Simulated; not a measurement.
Runs of the program on ScGa3. The structure is cubic, space group Pm-3m (No. 221). The conventional cell has a = 4.095 Å, b = 4.095 Å, c = 4.095 Å, α = 90.00°, β = 90.00°, γ = 90.00°. Ga (site symmetry 4/mmm) is surrounded by 8 Ga at 2.90 Å and 4 Sc at 2.90 Å. Around Sc (site symmetry m-3m) lie 12 Ga at 2.90 Å.

```tsv
task	level	k mesh	smearing	atoms under strain	gap on the mesh (eV)	pressure (GPa)
single point	RPBE	7 × 7 × 7	gaussian 0.02 eV	-	none	3.6
atomic charges	revPBE+D3(BJ)	7 × 7 × 7	methfessel-paxton 0.2 eV	-	none	-3.8
single point	PBE	7 × 7 × 7	gaussian 0.05 eV	-	none	1.3
elastic constants	PBEsol	5 × 5 × 5	fermi-dirac 0.05 eV	clamped	none	(a)
```

Alike in all rows: potentials or basis built-in PAW; no spin polarisation; cell as given; cutoff (eV) 420.

**Question.** Fill in the values left out.

**Answer.** (a) -3.1.

Caveats: the PAW data sets come from PBE, with cores solved anew for the run's functional, which leaves a small shift of forces and pressure (some runs); pairwise dispersion overbinds metals, which lowers pressure and volume (some runs); the cell is more than 3 GPa from zero pressure, which shifts response properties (some runs); elastic constants of metals need much finer meshes, so these are rough (some runs).

A k mesh can miss the band edges, and the runs leave out spin-orbit coupling on Ga.

A gap of «none» marks a metal or a gap under the smearing width.

Cost: 4 timed runs behind this (inputs of 4 atoms) needed 0.89 to 6.8 s of wall time each, on 2 threads of Intel Xeon 6975P-C (Granite Rapids) or Intel Xeon Platinum 8488C (Sapphire Rapids). Of these: RPBE single point, 0.89 s; PBE single point, 0.96 s; PBEsol elastic-constant run, 4.4 s. The times give a sense of scale, and aren't a controlled comparison. The hosts were shared, and the program was a development build.
